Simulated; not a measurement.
Na₃BP₂ — coordination and Na-23 quadrupole coupling

Cell: a computed structure from the Materials Project (it need not be an observed phase), taken as it stands.

```cif
data_Na3BP2
_symmetry_space_group_name_H-M 'P2_1/c'
_symmetry_Int_Tables_number 14
_cell_length_a 7.0092
_cell_length_b 9.3055
_cell_length_c 9.1605
_cell_angle_alpha 90.000
_cell_angle_beta 110.923
_cell_angle_gamma 90.000
loop_
_atom_site_label
_atom_site_type_symbol
_atom_site_symmetry_multiplicity
_atom_site_Wyckoff_symbol
_atom_site_fract_x
_atom_site_fract_y
_atom_site_fract_z
Na1 Na 4 e 0.7362 0.2866 0.8176
Na2 Na 4 e 0.2433 0.0693 0.9780
Na5 Na 4 e 0.7783 0.9729 0.6112
B B 4 e 0.2248 0.1713 0.6822
P17 P 4 e 0.4467 0.4386 0.2317
P21 P 4 e 0.9973 0.2755 0.6353
```

One atom of each set is listed.

Computed with an electronic-structure code: DFT, r2SCAN, plane waves and PAW, scalar-relativistic, 500 eV cutoff, Γ-centred 4×3×4 k-points, Fermi–Dirac smearing 0.02 eV.

Q(Na-23) = 104.0 mb.

Q: Order the Na environments from the weakest to the strongest quadrupole coupling.
A. Na5: 4 P at 2.94–3.18 Å; also 3 B at 3.00–3.49 Å, 2 Na at 3.43–3.55 Å
B. Na1: 4 P at 2.82–2.89 Å
C. Na2: 2 B at 2.83–3.08 Å, 5 P at 2.99–3.56 Å; also 9 Na at 3.71–3.97 Å

A: B (1.02 MHz, η = 0.47), A (2.00 MHz, η = 0.33), C (2.30 MHz, η = 0.88).

Like point charges on the first shell alone (each adding as 1/d³) would give the same order, so the shape of the shell goes a long way to explain it.

Timing: the run behind this (24 atoms in its input) took 1.8 min on one thread of Intel Xeon 6975P-C (Granite Rapids). The command was `dft run input.yaml --threads 1 --pin off --max-ram 2560MiB --backend cpu --events-out ev --progress --plain --runs-dir out`. The host was shared with other jobs. The program was a development build.
